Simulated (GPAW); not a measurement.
# Nb2O5 (C2) in GPAW: reference runs

Aim: a first look at Nb2O5 with PBE, on the cell as given.

All numbers are computed with GPAW 26.7.0; they aren't measurements. Logs are shortened: lines on timing, memory, paths and dates and some standing lists are left out, and cuts for length are marked. The log counts tension as positive stress, the text compression.

## (1) Starting point

Symmetry: C2, No. 5, monoclinic system. Conventional cell: a = 6.182 Å, b = 5.253 Å, c = 5.845 Å, α = 90.00°, β = 118.62°, γ = 90.00°. Nb (site symmetry 1) has 5 O at 1.90 to 2.17 Å as nearest neighbours. O (site symmetry 1) has 2 Nb at 1.94 to 2.07 Å as nearest neighbours. O (site symmetry 1) has 2 Nb at 1.90 to 2.04 Å as nearest neighbours. O (site symmetry 2) is surrounded by 4 Nb at 2.17 to 2.41 Å and 2 O at 2.36 Å.

The cell comes from a database or a generator and needn't be the stable form of this composition.

## (2) Single point, PBE

Contents of run.py:

```python
from ase import Atoms
from ase.dft.bandgap import bandgap
from ase.io import write
from ase.units import Bohr, GPa
from gpaw import GPAW, PW
from gpaw.elf import elf_from_dft_calculation

atoms = Atoms(['Nb', 'Nb', 'O', 'O', 'O', 'O', 'O'],
              cell=[[3.091102, -2.626306, 0.0],
                    [3.091102, 2.626306, 0.0],
                    [-2.800159, 0.0, 5.130743]],
              scaled_positions=[[0.150302, 0.229092, 0.295059],
                                [0.770908, 0.849698, 0.704941],
                                [0.362684, 0.791066, 0.353734],
                                [0.762114, 0.88408, 0.036049],
                                [0.11592, 0.237886, 0.963951],
                                [0.208934, 0.637316, 0.646266],
                                [0.71714, 0.28286, 0.5]],
              pbc=True)

calc = GPAW(mode=PW(800),
            xc='PBE',
            kpts={'size': (7, 7, 5), 'gamma': True},
            occupations={'name': 'fermi-dirac', 'width': 0.05},
            nbands=49,
            convergence={'density': 1e-05, 'energy': 1e-05},
            maxiter=150,
            txt='gpaw.txt')
atoms.calc = calc
energy = atoms.get_potential_energy()
forces = atoms.get_forces()
stress = atoms.get_stress()
calc.write('gs.gpw')
write('result.traj', atoms)
print(f'Energy: {energy:.6f} eV')
print('Forces (eV/A):')
print(forces.round(4))
print('Stress (GPa):', (stress / GPa).round(3))
print('Fermi level:', round(calc.get_fermi_level(), 4), 'eV')
print(f'Gap: {bandgap(calc)[0]:.4f} eV, direct: {bandgap(calc, direct=True)[0]:.4f} eV')

# fields on the real-space grid
write('density.cube', atoms, data=calc.get_pseudo_density() * Bohr**3)
write('potential.cube', atoms, data=calc.get_electrostatic_potential())
write('elf.cube', atoms, data=elf_from_dft_calculation(calc).data)
```

Potentials or basis: GPAW PAW data sets (gpaw-data 1.2.1), pw.

Command:

```
OMP_NUM_THREADS=1 python run.py
```

gpaw.txt:

```text
__  _  _
 | _ |_)|_||  |
 |__||  | ||/\| - 26.7.0

Input parameters:
  mode=PW(ecut=800.0),
  convergence={'density': 1e-05, 'energy': 1e-05},
  kpts=MonkhorstPack(size=(7, 7, 5), gamma=True),
  maxiter=150,
  nbands=49,
  occupations=Occupations(name='fermi-dirac', width=0.05),
  xc=XC(name='PBE')

Diagonalizing LCAO Hamiltonian
Converting LCAO to pw mode

        O

               O   Nb

               O   O
             Nb
                        O

Atoms  # Å, Bohr magnetons
|   | symbol |         x |         y |        z |    initial magnetic moments |
|---|--------|-----------|-----------|----------|-----------------------------|
| 0 |     Nb |  0.346533 |  0.206927 | 1.513872 | ( 0.0000,  0.0000,  0.0000) |
| 1 |     Nb |  3.035512 |  0.206927 | 3.616871 | ( 0.0000,  0.0000,  0.0000) |
| 2 |      O |  2.575847 |  1.125062 | 1.814918 | ( 0.0000,  0.0000,  0.0000) |
| 3 |      O |  4.987611 |  0.320320 | 0.184958 | ( 0.0000,  0.0000,  0.0000) |
| 4 |      O | -1.605566 |  0.320320 | 4.945785 | ( 0.0000,  0.0000,  0.0000) |
| 5 |      O |  0.806198 |  1.125062 | 3.315825 | ( 0.0000,  0.0000,  0.0000) |
| 6 |      O |  1.691022 | -1.140552 | 2.565371 | ( 0.0000,  0.0000,  0.0000) |

Unit cell  # Å
| periodic |         x |         y |        z |  lengths |     angles |
|----------|-----------|-----------|----------|----------|------------|
|      yes |  3.091102 | -2.626306 | 0.000000 | 4.056155 | 111.412510 |
|      yes |  3.091102 |  2.626306 | 0.000000 | 4.056155 | 111.412510 |
|      yes | -2.800159 |  0.000000 | 5.130743 | 5.845119 |  80.704734 |

Number of symmetries: 2
Symmetry operations  # r_c * U_cc + t_c -> r_c
|   | kind |            matrix            |
|---|------|------------------------------|
| 0 |  E   |  1, 0, 0,  0, 1, 0,  0, 0, 1 |
| 1 |  C2  |  0,-1, 0, -1, 0, 0,  0, 0,-1 |

BZ-sampling:
  Number of BZ points: 245
  Number of IBZ points: 72

  Monkhorst-Pack size: [7, 7, 5]
  Monkhorst-Pack shift: [0, 0, 0]

K-points  # in reciprocal-cell coordinates
|     |                                coordinates |     weight |
|-----|--------------------------------------------|------------|
|   0 | (  0.00000000,   0.00000000,   0.00000000) | 0.00408163 |
|   1 | (  0.00000000,   0.00000000,   0.20000000) | 0.00816327 |
|   2 | (  0.00000000,   0.00000000,   0.40000000) | 0.00816327 |
|   3 | (  0.14285714,  -0.14285714,   0.00000000) | 0.00816327 |
|   4 | (  0.14285714,  -0.14285714,   0.20000000) | 0.01632653 |
|   5 | (  0.14285714,  -0.14285714,   0.40000000) | 0.01632653 |
|   6 | (  0.14285714,   0.00000000,  -0.40000000) | 0.01632653 |
|   7 | (  0.14285714,   0.00000000,  -0.20000000) | 0.01632653 |
|   8 | (  0.14285714,   0.00000000,   0.00000000) | 0.01632653 |
|   9 | (  0.14285714,   0.00000000,   0.20000000) | 0.01632653 |
| ... |                                            |            |
|  71 | (  0.42857143,   0.42857143,   0.40000000) | 0.00816327 |

Plane wave coefficients: 4299
Cutoff: 800.0 eV

Spin-components: 1 (collinear spins)
Bands:           49
Projectors:      37
Spin-degeneracy: 2
Datatype:        complex128

Parallelization:
  kpt:    1
  domain: 1
  band:   1

Density:
  Valence electrons: 56.0
  Components: 1
  Grid points: [27 27 40]
  Charge: 0.0  # |e|

Potential:
  Grid points: [27 27 40]

species:
  Nb:
    name:    Niobium
    Z:       41.0
    valence: 13
    core:    28
    charge:  0.0  # [|e|]
    compensation charges:
      type: gauss
      rc: 0.40  # [Å]
      lmax: 2
    cutoffs:
      filter: 2.35  # [Å]
      core: 1.51  # [Å]
    projectors
    | kind |    occ | energy [eV] | rcut [Å] |
    |------|--------|-------------|----------|
    |   4s |  2.000 |     -58.361 |    1.323 |
    |   5s |  1.000 |      -3.980 |    1.323 |
    |   4p |  6.000 |     -34.526 |    1.323 |
    |   5p |  0.000 |      -1.111 |    1.323 |
    |   4d |  4.000 |      -3.041 |    1.244 |
    |    d |        |      24.171 |    1.244 |

    Using partial waves for Nb as LCAO basis

  O:
    name:    Oxygen
    Z:       8.0
    valence: 6
    core:    2
    charge:  0.0  # [|e|]
    compensation charges:
      type: gauss
      rc: 0.21  # [Å]
      lmax: 2
    cutoffs:
      filter: 1.17  # [Å]
      core: 0.83  # [Å]
    projectors
    | kind |    occ | energy [eV] | rcut [Å] |
    |------|--------|-------------|----------|
    |   2s |  2.000 |     -23.961 |    0.688 |
    |   2p |  4.000 |      -9.029 |    0.598 |
    |    s |        |       3.251 |    0.688 |
    |    p |        |      18.182 |    0.598 |
    |    d |        |       0.000 |    0.619 |

    Using partial waves for O as LCAO basis

Reference energy: -218016.557084  # eV

eigensolver:
  PPCG
  Converge bands: occupied
  niter=2

density mixing:
  MSR1-Mixer
  Pratt-step length: 0.05
  Maximum mixing coefficient: 0.75
  Old densities: 10
  SVD Regularization: 0.005
  Good broyden scale: 1.0
  Trust region scale: 1.0
  Backstep threshold: 4.0
  History deletion threshold: 6.0
  Fourier metric: weight=20.0, sigma=0.015

occupation numbers:
  Fermi-Dirac:
    width: 0.0500  # eV

poisson solver:
  ecut: 6400.0  # eV

xc functional:
  name: PBE with 2 nearest neighbor stencil

convergence criteria:
- Maximum integral of absolute [dens]ity change: 1e-05 electrons / valence electron
- Maximum [total energy] change in last 3 cyles: 1e-05 eV / valence electron
- Maximum integral of absolute [eigenst]ate change: 4e-08 eV^2 / valence electron
maximum number of iterations: 150

SCF iterations
|iter     | |      energy | eigst |  dens |
|---------|-|-------------|-------|-------|
|iter:   1| |  -79.880676 | +0.31 |       |
|iter:   2| |  -74.655133 | -1.40 | -0.71 |
|iter:   3| |  -63.876430 | -0.35 | -0.77 |
|iter:   4| |  -63.186367 | -1.60 | -1.28 |
|iter:   5| |  -63.137299 | -2.17 | -1.55 |
|iter:   6| |  -63.134366 | -2.65 | -1.86 |
|iter:   7| |  -63.083384 | -3.21 | -1.92 |
|iter:   8| |  -63.081701 | -4.25 | -2.64 |
|iter:   9| |  -63.081578 | -5.05 | -3.10 |
|iter:  10| |  -63.081567c| -5.90 | -3.39 |
|iter:  11| |  -63.081562c| -6.83 | -3.76 |
|iter:  12| |  -63.081561c| -7.70c| -4.41 |
|iter:  13| |  -63.081561c| -8.74c| -5.30c|

Converged in 13 steps
Energy contributions relative to reference atoms: (reference = -218016.557084)

Energy contributions:
  Kinetic:          26.695085
  Coulomb:         -47.415922
  Zero:              0.601127
  External:          0.000000
  Xc:              -42.961851
  Entropy:          -0.000000
  Spinorbit:         0.000000
  ----------------------------
  Free energy:     -63.081561
  Extrapolated:    -63.081561

dipole moment: (0.000003, 7.553542, 0.000004)  # |e|*Ang

Fermi level: 6.759
Eigenvalues  # (at kpt = [0.000, 0.000, 0.000])
| band index |      eig [eV] | occ [0-2] |
|------------|---------------|-----------|
|          0 |       -49.691 |     2.000 |
|        ... |               |           |
|         20 |         3.057 |     2.000 |
|         21 |         3.172 |     2.000 |
|         22 |         3.496 |     2.000 |
|         23 |         3.912 |     2.000 |
|         24 |         4.183 |     2.000 |
|         25 |         4.433 |     2.000 |
[... 8 lines left out ...]
|         34 |        11.111 |     0.000 |
|         35 |        11.549 |     0.000 |
|        ... |               |           |
|         48 |        24.402 |     0.000 |

Gap: 1.924 eV
Transition (v -> c):
  (s=0, k=0, n=27, [0.00, 0.00, 0.00]) -> (s=0, k=54, n=28, [0.43, 0.00, 0.00])
Direct/indirect transitions are different
Direct gap: 2.404 eV
Transition at: (s=0, k=16, n=27, [0.29, -0.29, 0.00])

Forces  # eV/Ang
|        x |        y |        z |
|----------|----------|----------|
| -0.00181 | -0.42405 | -0.42742 |  # Nb   0
|  0.00181 | -0.42405 |  0.42742 |  # Nb   1
|  0.28718 |  0.37611 |  0.22654 |  # O    2
|  0.72228 | -0.06704 | -0.42638 |  # O    3
| -0.72228 | -0.06704 |  0.42638 |  # O    4
| -0.28718 |  0.37611 | -0.22654 |  # O    5
|  0.00000 |  0.22975 |  0.00000 |  # O    6

Stress tensor  # eV/Ang^3
|        x |         y |         z |
|----------|-----------|-----------|
| 0.038705 |  0.000000 |  0.002166 |
| 0.000000 |  0.035515 | -0.000000 |
| 0.002166 | -0.000000 |  0.060238 |

# Writing to gs.gpw (mode='')
```

Wall time 15 min (1 thread of Intel Xeon at 2.50GHz (Skylake/Cascade Lake), shared host); peak memory 0.5 GiB.

What came out:

- Free energy: -63.0816 eV
- Pressure: -7.2 GPa
- Largest force: 0.841 eV/Å
- Band gap on the k mesh: 1.92 eV, indirect (least direct gap 2.40 eV)

Forces in eV/Å, atoms in the order of the input:
```
Nb  -0.002 -0.424 -0.427
Nb   0.002 -0.424  0.427
O    0.287  0.376  0.227
O    0.722 -0.067 -0.426
O   -0.722 -0.067  0.426
O   -0.287  0.376 -0.227
O    0.000  0.230  0.000
```

Stress tensor (GPa, compression positive):
```
-6.20  0.00 -0.35
 0.00 -5.69  0.00
-0.35  0.00 -9.65
```

Levels at points of the mesh, in eV from the valence-band top:
```
           k point  band 26  band 27  band 28  band 29  band 30  band 31
(0.00, 0.00, 0.00)    -1.41    -1.02     0.00     2.92     3.05     3.35
```

Caveat: an odd mesh through Γ misses points on the zone boundary, where band edges often lie.
